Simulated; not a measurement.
The system is CdO2.

```
Cd O
1.0
     3.47623    0.00000    0.00000
    -1.73811    3.01050    0.00000
     0.00000    0.00000    4.14808
Cd O
1 2
Direct
  0.00000 0.00000 0.00000
  0.33333 0.66667 0.24422
  0.66667 0.33333 0.75578
```

The cell comes from a database or a generator and needn't be the stable form of this composition.

- Program: an electronic-structure code
- Task: relaxation of cell and atoms
- Functional: PBEsol
- Dispersion: D4
- Potentials or basis: built-in PAW
- Cutoff: 420 eV (not typed: the program's choice for these potentials)
- k mesh: 9 × 9 × 7
- Occupations: fermi-dirac, width 0.05 eV
- Spin: no spin polarisation

At the start: volume 14.47 Å³/atom.

Q: Where does the relaxation end?

A: It ends after 10 steps and the volume is 11.46 Å³/atom (-20.8 %); space group P-3m1 (No. 164, to 0.05 Å).

The path:
```csv
step,energy change (eV),largest force (eV/Å),volume (Å³)
1,0.0000,0.3201,43.41
2,-0.2688,0.0797,38.70
3,-0.3779,0.1502,35.66
4,-0.4035,0.0793,33.90
5,-0.4055,0.0500,34.61
6,-0.4060,0.0086,34.60
7,-0.4059,0.0007,34.61
8,-0.3938,0.0015,34.61
9,-0.3954,0.0003,34.38
10,-0.3943,0.0003,34.38
```

Final structure:
```
Cd O
1.0
     3.34171    0.00000    0.00000
    -1.67086    2.89401    0.00000
     0.00000    0.00000    3.55509
Cd O
1 2
Direct
  0.00000 0.00000 0.00000
  0.33333 0.66667 0.28403
  0.66667 0.33333 0.71597
```

Caveat: the volume moved by over 15 %; the plane-wave basis is chosen anew once the cell has moved, so the energies of steps on either side of that aren't comparable; the pressure holds a Pulay correction of +0.8 GPa for the finite cutoff; pairwise dispersion overbinds metals, which lowers pressure and volume; the PAW data sets come from PBE, with cores solved anew for the run's functional, which leaves a small shift of forces and pressure.

The PBEsol+D4 cell relaxation behind this (3 atoms in its input) took 34 s of wall time on 2 threads of Intel Xeon at 2.5 GHz (Skylake/Cascade Lake), with a peak memory of 0.4 GiB. Command: `dft run input.yaml --threads 2 --pin off --max-ram 5632MiB --backend cpu --events-out ev --progress --plain --runs-dir out`. The host was shared, so the time is rough. The program was a development build.
